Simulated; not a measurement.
# In2O3: from supercell energies to defect levels (F on the O site)

Level of theory: DFT PBE, scalar-relativistic, plane waves, PAW. Settings: 420 eV cutoff, 2×2×2 k-mesh, shifted by half a step, Gaussian smearing of 0.01 eV, collinear spin in charge 0 alone.

Host crystal, relaxed:

```yaml
crystal:
  lattice:
    - [2.78762, 1.60943, 4.91903]
    - [-2.78762, 1.60943, 4.91903]
    - [0.00000, -3.21886, 4.91903]
  atoms:
    - { symbol: In, position: [0.64280, 0.64280, 0.64280] }
    - { symbol: In, position: [0.85720, 0.85720, 0.85720] }
    - { symbol: In, position: [0.35720, 0.35720, 0.35720] }
    - { symbol: In, position: [0.14280, 0.14280, 0.14280] }
    - { symbol: O, position: [0.04657, 0.75000, 0.45343] }
    - { symbol: O, position: [0.75000, 0.45343, 0.04657] }
    - { symbol: O, position: [0.45343, 0.04657, 0.75000] }
    - { symbol: O, position: [0.95343, 0.25000, 0.54657] }
    - { symbol: O, position: [0.54657, 0.95343, 0.25000] }
    - { symbol: O, position: [0.25000, 0.54657, 0.95343] }
```

The F on the O site was set at (0.047, 0.750, 0.453) of the host cell, in a supercell of 40 sites (530 Å³), relaxed at fixed cell in each charge q. The host's Kohn–Sham gap is 0.96 eV and its static dielectric constant 14.2 (mean). For each charge: the supercell's free energy over the neutral one with q electrons exchanged at the valence band top, F(q) − F(0) + qE_v; the image-charge term; and the term that aligns the potential far from the defect with the host's.

| q | F(q) − F(0) + qE_v (eV) | image charge (eV) | alignment (eV) |
| --- | --- | --- | --- |
| +1 | -2.372 | 0.180 | -0.050 |
| 0 | 0.000 | 0.000 | 0.000 |
| -1 | 2.467 | 0.180 | -0.123 |

Add the terms and find the levels between neighbouring charges, ε(q/q′) = [A(q′) − A(q)]/(q − q′), with and without the two corrections.

A(q): -2.242 eV for +1, 0.000 eV for 0, 2.523 eV for -1.
| level | corrected (eV over E_v) | uncorrected (eV) |
| --- | --- | --- |
| (+1/0) | 2.24 | 2.37 |
| (0/-1) | 2.52 | 2.47 |

As a check, a point charge in a simple cubic cell of this volume has q²αe²/(2εL) = 0.178 q² eV (e² = 14.40 eV Å, α = 2.837, L = 8.09 Å); the shape of the real cell and the anisotropy of ε can change it somewhat. The term grows as q², so it pushes donor levels down and acceptor levels up. The program doubts the alignment for q = +1, -1, so levels beside it are uncertain by about that term.

Which of these charges is lowest with the Fermi level at the valence band top, at mid-gap and at the conduction band bottom?

The line A(q) + qE_F that lies lowest gives the charge: +1 at E_F = 0.00 eV, +1 at E_F = 0.48 eV, +1 at E_F = 0.96 eV. (+1/0) and (0/-1) fall outside this Kohn–Sham gap, so the change of charge isn't reached within it; the real gap is usually wider and may hold a localised level, while a level that comes from a carrier in the host's bands only marks the band edge and moves with it. In charge 0 the cell has partly filled levels, from a carrier spread over the host's bands, a defect level that the small cell broadens into a band, or a degenerate defect level that the symmetric start can't split, so the levels beside it are doubtful. In charge 0 the extra carrier may sit in the host's bands, sampled away from their edge; a term of -1.28 eV would put the level beside it at that edge (it also undoes corrections that don't apply to a spread carrier) and isn't included above. In charge -1 the extra carrier may sit in the host's bands, sampled away from their edge; a term of -2.82 eV would put the level beside it at that edge (it also undoes corrections that don't apply to a spread carrier) and isn't included above. Charges beyond those computed could lie lower near the band edges.

The neutral defect forms at -0.43 eV with atoms taken from and returned to the elements. What are the formation energies at those three Fermi levels, and what share of sites would hold the defect at 1200 K with E_F at mid-gap, if the host still stood at that temperature?

E_f = E_f(0) + A(q) + qE_F = -2.67, -2.19, -1.71 eV. With E_f this low the dilute formula fails: the defect would form in large numbers and pin the Fermi level, or these chemical potentials lie outside the host's range of stability. Both elements stand at their elemental potentials, a limit that the host or competing compounds often put out of reach. The small cell and the narrow Kohn–Sham gap leave errors of tenths of an eV or more.

This form isn't the usual stable structure of the compound.

Timing: 7 of the runs behind this took 3.8 s to 2.5 min of wall time each (median 29 s), on 1 to 4 threads of Arm Neoverse V1 or Intel Xeon Platinum 8375C (Ice Lake), where recorded. Among them: PBE single point, 4 s on 4 threads; PBE relaxation (3 runs), 25 s to 2.5 min each on 4 threads. Launch command of the longest: `dft run input.yaml --threads 4 --pin off --max-ram 10240MiB --backend cpu --events-out ev --progress --plain --runs-dir out`. Each time covers all that its run computed. Some machines were shared with other jobs. The program was a development build.
